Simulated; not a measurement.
**How much do the gradients of MgB₂H₈ depend on the method?**

Cell: a computed structure from the Materials Project (it need not be an observed phase), taken as it stands.

```cif
data_MgB2H8
_symmetry_space_group_name_H-M 'P4_2nm'
_symmetry_Int_Tables_number 102
_cell_length_a 5.6491
_cell_length_b 5.6491
_cell_length_c 6.0408
_cell_angle_alpha 90.000
_cell_angle_beta 90.000
_cell_angle_gamma 90.000
loop_
_atom_site_label
_atom_site_type_symbol
_atom_site_symmetry_multiplicity
_atom_site_Wyckoff_symbol
_atom_site_fract_x
_atom_site_fract_y
_atom_site_fract_z
Mg Mg 2 a 0.5000 0.5000 0.4997
B B 4 c 0.2394 0.7606 0.7441
H7 H 8 d 0.0403 0.6996 0.8030
H15 H 4 c 0.3796 0.6204 0.8235
H19 H 4 c 0.2335 0.7665 0.5439
```

One atom of each set is listed.

First run. All values are calculated (DFT, PBE, plane waves and PAW, scalar-relativistic, 420 eV cutoff, Γ-centred 5×5×5 k-points, Fermi–Dirac smearing 0.02 eV), not measured.

| site | V_zz (10²¹ V/m²) | η |
| --- | --- | --- |
| Mg | 0.72 | 0.25 |
| B | 0.41 | 0.80 |
| H7 | 1.67 | 0.21 |
| H15 | 1.76 | 0.14 |
| H19 | 1.87 | 0.16 |

Second run. The same atoms and settings, except that the functional is r2SCAN and the cutoff is 500 eV.

Problem. What does the second run give?

Solution. 

```tsv
site	V_zz	η	change of V_zz
Mg	0.65	0.18	-0.07
B	0.36	0.97	-0.05
H7	1.67	0.22	0.00
H15	1.76	0.15	0.00
H19	1.86	0.17	-0.01
```

The largest change of V_zz is on Mg, from 0.72 to 0.65. In per cent, |V_zz| changes by -9 on Mg, 0 on H (all sites that start above 0.5). Where |V_zz| stays above 0.1, η moves most on B, from 0.80 to 0.97.

The lattice is static: at room temperature BH₄ may turn and average the couplings of its hydrogen.

Cost: of two timed runs behind this (inputs of 22 atoms), the shorter needed 18 s of wall time and the longer 43 s, on one thread of Arm Neoverse V2. Launch command: `dft run input.yaml --threads 1 --pin off --max-ram 2560MiB --backend cpu --events-out ev --progress --plain --runs-dir out`. The hosts were shared with other jobs. The program was a development build.
